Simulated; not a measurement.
A plane-wave DFT run (scalar-relativistic PAW potentials unless the input names others): input and command.

```yaml
crystal:
  lattice:
    - [3.2662751495, 0.0, 0.0]
    - [-1.6331375747, 2.8286772553, 0.0]
    - [0.0, 0.0, 6.1688483439]
  atoms:
    - { symbol: Zn, position: [0.0, 0.0, 0.75] }
    - { symbol: Zn, position: [0.0, 0.0, 0.25] }
    - { symbol: O, position: [0.3289143067, 0.6578286135, 0.25] }
    - { symbol: O, position: [0.6666666667, 0.3333333333, 0.75] }
basis:
  ecutwfc: 420
kpoints:
  mp_grid: { grid: [12, 12, 6] }
hamiltonian:
  xc: pbe
  dispersion: d3bj
scf:
  OCCUPATIONS: { method: gaussian, width: 0.05 }
  max_iter: 75
output:
  forces: true
  eigenvalues: true
  stress: true
```

```bash
dft run input.yaml --threads 1 --pin off --max-ram 2560MiB --backend cpu --events-out ev --progress --plain --runs-dir out
```

**Question.** Will this input run?

**Answer.** The program refuses it, because of a misspelt key (the key scf.occupations typed as OCCUPATIONS). With the key spelt rightly it is accepted.

Abridged log:
```
Error: YAML parse error: error: line 19 column 3: unknown field `OCCUPATIONS`, expected one of max_iter, algorithm, n_extra_bands, self_checks, convergence, lower_state_search, omitted_lower_state_checks, lower_solution_reach, mixing, occupations, eigensolver, initial_density, exx
  --> <input>:19:3
   |
17 |   dispersion: d3bj
18 | scf:
19 |   OCCUPATIONS: { method: gaussian, width: 0.05 }
   |   ^ unknown field `OCCUPATIONS`, expected one of max_iter, algorithm, n_extra_bands, self_checks, convergence, lower_state_search, omitted_lower_state_checks, lower_solution_reach, mixing, occupations, eigensolver, initial_density, exx
20 |   max_iter: 75
21 | output:
   |
```